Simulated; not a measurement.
The system is TaP.

```
CELL_PARAMETERS angstrom
-1.66250 1.66250 5.70070
1.66250 -1.66250 5.70070
1.66250 1.66250 -5.70070
ATOMIC_POSITIONS crystal
Ta 0.74958 0.74958 0.00000
Ta 0.49958 0.99958 0.50000
P 0.16642 0.16642 0.00000
P 0.91642 0.41642 0.50000
```

The cell is a database's computed one.

| Item | Value |
| --- | --- |
| Program | unnamed code |
| Task | single point |
| Functional | PBE |
| Potentials or basis | built-in PAW |
| Cutoff | 420 eV (not typed: the program's choice for these potentials) |
| k mesh | 11 × 11 × 11 |
| Occupations | fermi-dirac, width 0.05 eV |
| Spin | no spin polarisation |

On this cell: pressure 1.7 GPa; largest force 0.012 eV/Å; band gap on the k mesh none (metal or under the smearing width).

The same run follows on a disturbed copy (atoms moved at random, drawn with an rms of 0.05 Å):

```
Ta P
1.0
    -1.66250    1.66250    5.70070
     1.66250   -1.66250    5.70070
     1.66250    1.66250   -5.70070
Ta P
2 2
Direct
  0.74030 0.76194 0.00133
  0.49918 0.00353 0.49933
  0.16011 0.16753 0.99772
  0.90332 0.40759 0.48116
```

Q: What does the disturbed cell give?

A: The energy (extrapolated to zero smearing) moves by +10.9 meV/atom; pressure 2.1 GPa; largest force 0.825 eV/Å; band gap on the k mesh none (metal or under the smearing width).

Forces on the atoms (eV/Å):
```
Ta  -0.681  0.209 -0.331
Ta  -0.148 -0.369 -0.627
P    0.224 -0.115  0.467
P    0.604  0.275  0.491
```

Stress tensor (GPa, compression positive):
```
1.55 0.05 0.41
0.05 1.86 0.19
0.41 0.19 2.81
```

Of two timed runs behind this (PBE single point; inputs of 4 atoms), the shorter took 26 s of wall time and the longer 2.2 min, on one thread of Intel Xeon at 2.3 GHz. Launch command: `dft run input.yaml --threads 1 --pin off --max-ram 3584MiB --backend cpu --events-out ev --progress --plain --runs-dir out`. The hosts were shared, and the program was a development build.
